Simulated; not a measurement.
The system is ZnCdSe2.

```xyz
4
Lattice="4.1505 0.0000 0.0000 0.0000 4.1505 0.0000 0.0000 0.0000 5.9620" Properties=species:S:1:pos:R:3 pbc="T T T"
Cd    0.0000    0.0000    0.0000
Se    2.0752    0.0000    1.6331
Se    0.0000    2.0752    4.3289
Zn    2.0752    2.0752    2.9810
```

The cell comes from a database or a generator and needn't be the stable form of this composition.

Base run:

| Quantity | Value |
| --- | --- |
| Program | unnamed code |
| Functional | PBEsol |
| Potentials or basis | all-electron LAPW, scalar-relativistic |
| Cutoff | 280 eV (chosen from the basis error) |
| Basis error allowed | 0.002 eV/atom |
| k mesh | 7 × 7 × 5 |
| Occupations | fermi-dirac, width 0.05 eV |
| Spin | no spin polarisation |

Its results: band gap on the k mesh 0.66 eV, direct; pressure -1.2 GPa; largest force 0.050 eV/Å.

**Question.** The run is repeated on the same cell with these changes: functional from PBEsol to LDA. What comes out?

**Answer.** Band gap on the k mesh 0.52 eV, direct; pressure -3.3 GPa; largest force 0.065 eV/Å.

LDA binds more tightly than PBEsol, so the same cell stands under less pressure.

Wall time of the runs with 4 atoms in the input: LDA band structure, 45 s; PBEsol band structure, 46 s. They ran on 2 threads of Arm Neoverse V2. This isn't a like-for-like benchmark. The hosts were shared with other jobs. The program was a development build.
